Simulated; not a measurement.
Start of a relaxation, (001) slab as cut from the bulk (PbIF, P4/nmm (No. 129), (0 0 1) face):

```xyz
12
Lattice="4.2184 0.0000 0.0000 0.0000 4.2184 0.0000 0.0000 0.0000 29.9691" Properties=species:S:1:pos:R:3 pbc="T T T"
I     2.1092    0.0000    7.5000
Pb    0.0000    2.1092    9.0588
F     0.0000    0.0000   10.5276
F     2.1092    2.1092   10.5276
Pb    2.1092    0.0000   11.9965
I     0.0000    2.1092   13.5552
I     2.1092    0.0000   16.4139
Pb    0.0000    2.1092   17.9726
F     0.0000    0.0000   19.4415
F     2.1092    2.1092   19.4415
Pb    2.1092    0.0000   20.9103
I     0.0000    2.1092   22.4691
```

Method: DFT PBE+D3(BJ), scalar-relativistic, plane waves, PAW. Settings: cutoff 420 eV, Γ-centred mesh 6×6×1 on the computed 12-atom cell, Gaussian smearing of 0.05 eV; no spin polarisation. A dipole correction removes the field between periodic images along c.

All atoms are free. The cell is fixed. Force threshold 0.02 eV/Å.

Q: Where does it end?

A: The energy falls by 0.005 eV in 3 steps, to:

```
CELL_PARAMETERS angstrom
4.21843 0.00000 0.00000
0.00000 4.21843 0.00000
0.00000 0.00000 29.96910
ATOMIC_POSITIONS crystal
I 0.50000 0.00000 0.24841
Pb 0.00000 0.50000 0.30195
F 0.00000 0.00000 0.35103
F 0.50000 0.50000 0.35103
Pb 0.50000 0.00000 0.40010
I 0.00000 0.50000 0.45219
I 0.50000 0.00000 0.54781
Pb 0.00000 0.50000 0.59990
F 0.00000 0.00000 0.64897
F 0.50000 0.50000 0.64897
Pb 0.50000 0.00000 0.69805
I 0.00000 0.50000 0.75159
```

Spin–orbit coupling is left out, which can shift energies with elements as heavy as these.

Wall time of the runs: PBE+D3(BJ) cell relaxation (6 atoms), 76 s on one thread of Arm Neoverse V2; PBE+D3(BJ) relaxation (12 atoms), 3 min on one thread (processor not recorded). Launch command of the longer: `dft run input.yaml --threads 1 --pin off --max-ram 3072MiB --backend cpu --events-out ev --progress --plain --runs-dir out`. The times give a sense of scale, and aren't a controlled comparison. Some hosts were shared with other jobs. The program was a development build.
